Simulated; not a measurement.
Piezoelectric response of PbI2 — the program, plane waves and PAW

Space group P6_3mc (No. 186), 6 atoms in the cell of the first input below: a = 4.539 Å, b = 4.539 Å, c = 14.182 Å, α = 90.00°, β = 90.00°, γ = 120.00°.

The structure is a measured one, not always of the ambient phase, relaxed without spin–orbit coupling to zero pressure (pressure 0.0 GPa with this functional, without spin–orbit coupling). Functional: PBEsol.

Input:

```yaml
crystal:
  lattice:
    - [4.5390623357, 0.0, 0.0]
    - [-2.2695311679, 3.9309432921, 0.0]
    - [0.0, 0.0, 14.1817777395]
  atoms:
    - { symbol: Pb, position: [0.3333333333, 0.6666666667, 1.12761e-05] }
    - { symbol: Pb, position: [0.6666666667, 0.3333333333, 0.5000112761] }
    - { symbol: I, position: [0.3333333333, 0.6666666667, 0.3685994745] }
    - { symbol: I, position: [0.6666666667, 0.3333333333, 0.8685994745] }
    - { symbol: I, position: [0.0, 0.0, 0.6313892494] }
    - { symbol: I, position: [0.0, 0.0, 0.1313892494] }
basis:
  ecutwfc: 420
  ecutrho_ratio: 4
kpoints:
  mp_grid: { grid: [8, 8, 2] }
hamiltonian:
  xc: pbesol
scf:
  occupations: { method: fixed }
output:
  forces: true
  stress: true
  eigenvalues: true
  polarization: {}
elastic:
  mode: relaxed_ion
  stencil: two_point
```

```bash
dft run input.yaml --threads 8 --pin off --max-ram 15360MiB --backend cpu --events-out ev --progress --plain --runs-dir out
```

Time: 4.9 min on 8 threads of Arm Neoverse V1, on a shared host, peak memory 1.4 GiB.

Elastic constants with relaxed ions (GPa, engineering shears):

```json
{"": "xx", "xx": "22.3", "yy": "7.6", "zz": "4.7", "yz": "0.0", "xz": "0.0", "xy": "0.0"}
{"": "yy", "xx": "7.6", "yy": "22.3", "zz": "4.7", "yz": "0.0", "xz": "0.0", "xy": "0.0"}
{"": "zz", "xx": "4.7", "yy": "4.7", "zz": "10.3", "yz": "0.0", "xz": "0.0", "xy": "0.0"}
{"": "yz", "xx": "0.0", "yy": "0.0", "zz": "0.0", "yz": "3.4", "xz": "0.0", "xy": "0.0"}
{"": "xz", "xx": "0.0", "yy": "0.0", "zz": "0.0", "yz": "0.0", "xz": "3.4", "xy": "0.0"}
{"": "xy", "xx": "0.0", "yy": "0.0", "zz": "0.0", "yz": "0.0", "xz": "0.0", "xy": "7.3"}
```

Proper piezoelectric stress tensor e (C/m²):

```
      xx     yy     zz     yz     xz     xy
x  0.000  0.000  0.000  0.000  0.046  0.000
y  0.000  0.000  0.000  0.046  0.000  0.000
z  0.006  0.006  0.001  0.000  0.000  0.000
```

Signs follow the polarity of the cell as typed: the inverted crystal has all signs reversed.

Question: Which piezoelectric strain constant d is largest in size (symmetry may tie others with it)?

Answer: d = e C⁻¹ gives d(x; xz) = 13.7 pC/N, tied by symmetry with others.

```
    xx   yy    zz    yz    xz   xy
x  0.0  0.0   0.0   0.0  13.7  0.0
y  0.0  0.0   0.0  13.7   0.0  0.0
z  0.2  0.2  -0.1   0.0   0.0  0.0
```

Caveats: no spin-orbit coupling, which matters for these elements.

The piezoelectric response is almost entirely a shear effect: d(x; xz) reaches 13.7 pC/N, while the responses along the polar axis nearly vanish. Both factors in d = e C⁻¹ favour this component, since the largest stress coefficient, 0.046 C/m², meets the smallest elastic constant, 3.4 GPa. The softness is that of a layered crystal, in which strong Pb–I bonds hold each sheet together while weak forces between iodine planes resist sliding only slightly.

Each I–Pb–I sheet is very nearly centrosymmetric in the coordinates given, so the polarity comes mainly from the stacking, which probably explains the small axial coefficients. The negative d(z; zz), despite a positive e(z; zz), reflects lateral contraction under axial stress acting through e(z; xx) and e(z; yy), but values this close to zero do not settle its sign. PBEsol lacks long-range dispersion, so the resistance to interlayer shear is probably underestimated and the large strain constant correspondingly exaggerated; its size is therefore less secure than the dominance of shear.
